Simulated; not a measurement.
# Hg: energies, forces and stress near the listed structure, part 2 of 2

A set of self-consistent runs on Hg under random distortions, further strains and shifts, swapped elements, distortions that keep the symmetry, to map its energy surface near the listed cell.

DFT PBE, scalar-relativistic, plane waves, PAW.

## 6. The same system, input altered

File input.yaml:

```yaml
crystal:
  lattice:
    - [2.1769875393, -2.1294111114, 0.0820762883]
    - [2.1769875393, 2.1294111114, 0.0820762883]
    - [-0.2281566587, 0.0, 2.8056602689]
  atoms:
    - { symbol: Hg, position: [0.5, 0.5, 0.5] }
basis:
  ecutwfc: 420
kpoints:
  mp_grid: { grid: [14, 14, 14] }
hamiltonian:
  xc: pbe
scf:
  occupations: { method: fixed }
  max_iter: 75
output:
  forces: true
  eigenvalues: true
  stress: true
```

On the command line:

```sh
> dft run input.yaml --threads 1 --pin off --max-ram 1331MiB --backend cpu --events-out ev --progress --plain --runs-dir out
```

Log, shortened:

```text
Warning: RAYON_NUM_THREADS=1 ignored (pool sized by the plan → 1); use --threads N
[...]
Pseudopotentials: kind: paw
Pseudopotential: Hg, paw, valence charge 20, recommended cutoff 420 eV (normal), Hg.paw
Functional definition: PBE
[...]
Crystal: 1 atoms, lattice volume = 26.092 Å³
Basis set: ecut = 420 eV, 507 PW (Γ), exchange–correlation on 48×48×40 points (8 copies of the dense FFT grid, shifted against one another)
Bands: 14, of which v1, the nominal top of the filled ones, is band 10 counted from 1 (9 counted from 0)
Symmetry: 4 space group operations
Space group: C2/m (ITA 12), of the structure as read, at distance tolerance 3.0e-5 Å
k-points: 744 of 2744
[...]
SCF iter   1: F=—  HF=-13813.087059 eV  |F-HF|=—  |Δ(HF+E_count)|=         —  Δρ=5.59e-3  dr2=1.14e-2  ethr=1.77e-3  ⟨swp⟩=4.6  Hψ=47718  notcnv=0  defer=1446
[...]
SCF iter   6: F=-13813.087087 eV  HF=-13813.087087 eV  |F-HF|=1.27e-11  |Δ(HF+E_count)|=   6.08e-8  Δρ=3.09e-6  dr2=1.54e-9  ethr=1.23e-10  ⟨swp⟩=4.1  Hψ=46782  notcnv=0
[...]
SCF converged after 6 iterations
Free energy (F): -13813.087087 eV
[...]
E sigma→0 (E₀):  -13813.087087 eV
Fermi energy:    17.359231 eV
[...]
--- Forces (eV/Å), atoms counted from 1 ---
  atom   1  Hg     0.00000000     0.00000000     0.00000000
[...]
--- Stress (GPa, compression-positive) ---
        7.177009      -0.000000      -1.858264
       -0.000000       6.303173      -0.000000
       -1.858264      -0.000000      16.341133
  P = ⅓ Tr σ = 9.9404 GPa (99.404 kbar)
--- Band table (eV; the first three rows and the last of 744) ---
  k-point 0: bands = ["-101.6967", "-50.1221", "-50.1209", "-50.0889", "4.3727", "4.9753", "5.1598", "7.1026", "7.3456", "7.3557", "22.2810", "22.3071", "25.1307", "26.5585"]
[...]
```

Run time: 26 s. Hardware: 1 thread of an x86-64 CPU, shared host; peak memory 0.51 GiB.

## 7. Checking the result

The run converged and reported no error, with warnings (band overlap at count, metallic iterate). Convergence says nothing about whether the input makes sense.

Look at the input: scf.occupations.method is fixed; scf.occupations.width is missing. The risk: fixed occupations where they can't hold. It still converged here, which does not make the setting sound.

To undo it: set scf.occupations.method to gaussian and scf.occupations.width to 0.1.

```csv
run,ending,energy change,pressure (GPa),gap (eV),force (eV/Å),cycles,time
step 5,converged,0,4.2,0.00,0.00,6,28 s
altered,converged,+304.2 meV/atom (σ→0),9.9,0.00,0.00,6,26 s
```

Changing the smearing moves the energy by +304.2 meV/atom (σ→0 values), and the pressure goes from 4.2 to 9.9 GPa.

## 8. A change within the space group

The change: strain xx, yy, zz, yz, xz, xy = +0.6, +0.2, -1.1, +0.0, -0.6, +0.0 %.

File input.yaml:

```yaml
crystal:
  lattice:
    - [2.2469109967, -2.0504000654, -0.0126889852]
    - [2.2469109967, 2.0504000654, -0.0126889852]
    - [-0.3680204146, 0.0, 3.0083740933]
  atoms:
    - { symbol: Hg, position: [0.5, 0.5, 0.5] }
basis:
  ecutwfc: 420
kpoints:
  mp_grid: { grid: [14, 14, 14] }
hamiltonian:
  xc: pbe
scf:
  occupations: { method: gaussian, width: 0.1 }
output:
  forces: true
  stress: true
  eigenvalues: true
```

On the command line:

```sh
> dft run input.yaml --threads 1 --pin off --max-ram 1331MiB --backend cpu --events-out ev --progress --plain --runs-dir out
```

Log, shortened:

```text
Warning: RAYON_NUM_THREADS=1 ignored (pool sized by the plan → 1); use --threads N
[...]
[... 3 set-up lines as earlier in the session ...]
[...]
Crystal: 1 atoms, lattice volume = 27.700 Å³
Basis set: ecut = 420 eV, 553 PW (Γ), exchange–correlation on 48×48×48 points (8 copies of the dense FFT grid, shifted against one another)
Bands: 14, of which v1, the nominal top of the filled ones, is band 10 counted from 1 (9 counted from 0)
[... 2 set-up lines as earlier in the session ...]
k-points: 744 of 2744
[...]
SCF iter   1: F=—  HF=-13813.435773 eV  |F-HF|=—  |Δ(HF+E_count)|=         —  Δρ=5.11e-4  dr2=2.98e-5  ethr=1.77e-3  ⟨swp⟩=5.4  Hψ=53306  notcnv=0
[...]
SCF iter   6: F=-13813.436343 eV  HF=-13813.436343 eV  |F-HF|=2.18e-11  |Δ(HF+E_count)|=   3.57e-8  Δρ=5.75e-7  dr2=5.59e-11  ethr=4.68e-11  ⟨swp⟩=2.1  Hψ=33195  notcnv=0
[...]
SCF converged after 6 iterations
Free energy (F): -13813.436343 eV
[...]
E sigma→0 (E₀):  -13813.435702 eV
Entropy (-TS):   -0.001284 eV (-1.284 meV/atom)
Fermi energy:    12.039554 eV
[...]
--- Forces (eV/Å), atoms counted from 1 ---
  atom   1  Hg     0.00000000     0.00000000     0.00000000
[...]
--- Stress (GPa, compression-positive) ---
        1.438813      -0.000000      -0.230685
       -0.000000       1.074305       0.000000
       -0.230685       0.000000       1.381600
  P = ⅓ Tr σ = 1.2982 GPa (12.982 kbar)
--- Band table (eV; the first three rows and the last of 744) ---
  k-point 0: bands = ["-102.7189", "-51.1454", "-51.1424", "-51.1422", "3.8868", "4.2086", "4.2212", "6.0899", "6.0954", "6.1370", "21.8624", "21.9048", "22.0303", "25.4878"]
[...]
```

It took 29 s on 1 thread of an x86-64 CPU, shared host; peak memory 0.53 GiB.

## 9. A random distortion, cell strained

Against the listed cell: strain xx, yy, zz, yz, xz, xy = +0.8, -1.0, -0.5, -0.2, -0.2, -0.4 %.

File input.yaml:

```yaml
crystal:
  lattice:
    - [2.2584350447, -2.0337860256, -0.0017401395]
    - [2.2437866996, 2.0177907555, -0.0084914718]
    - [-0.3583711124, -0.0037671992, 3.0258258593]
  atoms:
    - { symbol: Hg, position: [0.5, 0.5, 0.5] }
basis:
  ecutwfc: 420
kpoints:
  mp_grid: { grid: [12, 12, 12] }
hamiltonian:
  xc: pbe
scf:
  occupations: { method: gaussian, width: 0.1 }
output:
  forces: true
  stress: true
  eigenvalues: true
  write_density: true
  write_potential: true
  elf: true
  volumetric_format: npy
```

On the command line:

```sh
> dft run input.yaml --threads 1 --pin off --max-ram 1331MiB --backend cpu --events-out ev --progress --plain --runs-dir out
```

Log, shortened:

```text
Warning: RAYON_NUM_THREADS=1 ignored (pool sized by the plan → 1); use --threads N
[...]
[... 3 set-up lines as earlier in the session ...]
[...]
Crystal: 1 atoms, lattice volume = 27.589 Å³
Basis set: ecut = 420 eV, 541 PW (Γ), exchange–correlation on 48×48×48 points (8 copies of the dense FFT grid, shifted against one another)
Bands: 14, of which v1, the nominal top of the filled ones, is band 10 counted from 1 (9 counted from 0)
Symmetry: 2 space group operations
Space group: P-1 (ITA 2), of the structure as read, at distance tolerance 3.0e-5 Å
k-points: 868 of 1728
[...]
SCF iter   1: F=—  HF=-13813.433569 eV  |F-HF|=—  |Δ(HF+E_count)|=         —  Δρ=5.09e-4  dr2=5.36e-5  ethr=1.77e-3  ⟨swp⟩=5.4  Hψ=62101  notcnv=0
[...]
SCF iter   6: F=-13813.434167 eV  HF=-13813.434167 eV  |F-HF|=3.87e-9  |Δ(HF+E_count)|=   2.34e-8  Δρ=4.75e-6  dr2=7.53e-9  ethr=5.00e-10  ⟨swp⟩=8.1  Hψ=70483  notcnv=0
[...]
SCF converged after 6 iterations
Free energy (F): -13813.434167 eV
[...]
E sigma→0 (E₀):  -13813.433326 eV
Entropy (-TS):   -0.001683 eV (-1.683 meV/atom)
Fermi energy:    12.119003 eV
[...]
--- Forces (eV/Å), atoms counted from 1 ---
  atom   1  Hg     0.00000000     0.00000000     0.00000000
[...]
--- Stress (GPa, compression-positive) ---
        1.597861       0.140725      -0.054547
        0.140725       1.546145       0.012287
       -0.054547       0.012287       1.311068
  P = ⅓ Tr σ = 1.4850 GPa (14.850 kbar)
--- Band table (eV; the first three rows and the last of 868) ---
  k-point 0: bands = ["-102.6571", "-51.0835", "-51.0796", "-51.0793", "3.9266", "4.2584", "4.2839", "6.1533", "6.1652", "6.2042", "21.8504", "21.9879", "22.2435", "25.5930"]
[...]
```

Wall time 37 s (1 thread of an x86-64 CPU, shared host); peak memory 0.55 GiB.

Density in a lattice plane of the grid's cell (edges 3.04 and 3.05 Å, at 0.500 of the third edge), which holds Hg.

Values in e/Å³, 12 rows by 12 columns:
```
 0.06  0.07  0.09  0.13  0.20  0.27  0.32  0.30  0.24  0.17  0.11  0.07
 0.08  0.09  0.13  0.23  0.40  0.63  0.82  0.76  0.55  0.33  0.18  0.11
 0.11  0.13  0.23  0.46  1.05  2.08  2.89  2.57  1.55  0.68  0.33  0.17
 0.16  0.20  0.41  1.05  3.21  6.12  7.99  6.92  4.18  1.56  0.55  0.24
 0.20  0.27  0.64  2.09  6.13 11.05 14.05 11.74  6.94  2.59  0.77  0.30
 0.21  0.32  0.83  2.92  8.02 14.07 17.56 14.07  8.02  2.92  0.83  0.32
 0.20  0.30  0.77  2.59  6.94 11.74 14.05 11.05  6.13  2.09  0.64  0.27
 0.16  0.24  0.55  1.56  4.18  6.92  7.99  6.12  3.21  1.05  0.41  0.20
 0.11  0.17  0.33  0.68  1.55  2.57  2.89  2.08  1.05  0.46  0.23  0.13
 0.08  0.11  0.18  0.33  0.55  0.76  0.82  0.63  0.40  0.23  0.13  0.09
 0.06  0.07  0.11  0.17  0.24  0.30  0.32  0.27  0.20  0.13  0.09  0.07
 0.05  0.06  0.08  0.11  0.16  0.20  0.21  0.20  0.16  0.11  0.08  0.06
```
Columns run along the first of these edges and rows up along the second, over one cell in 12 and 12 even steps from the bottom left corner. Atoms in the plane (fractional): Hg at (0.50, 0.50).

ELF in the same plane.

Ten even steps from '0' (0.06) to '9' (0.81):
```
000001111112222211111000
000011122222222222221100
000112222333333333222110
011122233344444433332211
111223334445555544333221
111223344555555554433221
112233455566666655443321
112234455667777665543322
112234556678987665543322
122334556689998665543322
122334556678987665543221
122334556677776655443221
112334455666666555433221
112233445555555544332211
112233344555554443332211
011223333444444333222111
001122233333333322221100
000112222222222222111000
000011111222221111110000
000000111111111111100000
```
Columns run along the first of these edges and rows up along the second, over one cell in 24 and 20 even steps from the bottom left corner. Atoms in the plane (fractional): Hg at (0.50, 0.50).

Both are smooth fields of the valence electrons: close to the nuclei they are not physical.

## 10. Summary of results

The summary covers parts 1 to 2.

```
step                                         case  energy (meV/atom)  pressure (GPa)  largest force (eV/Å)  gap on the mesh (eV)
   3  one element swapped, cell strained: Hg → Cd                n/a            -3.4                  0.00                  0.00
   5              a change within the space group               +0.0             4.2                  0.00                  0.00
   8              a change within the space group              -44.4             1.3                  0.00                  0.00
   9           a random distortion, cell strained             -42.1*             1.5                  0.00                  0.00
```

Energies are counted from step 5, with the smearing taken to zero; a star marks another k mesh, which can shift energies by itself, so starred rows don't rank against the others. Other atoms or functionals have another zero of energy (n/a). A gap of 0.00 means none on the mesh at this level.

In words: With one atom in the cell, moving it shifts the whole crystal, so no force arises from that. The distorted cells of the listed formula and level show no gap on the mesh. The runs treat Hg without spin-orbit coupling.
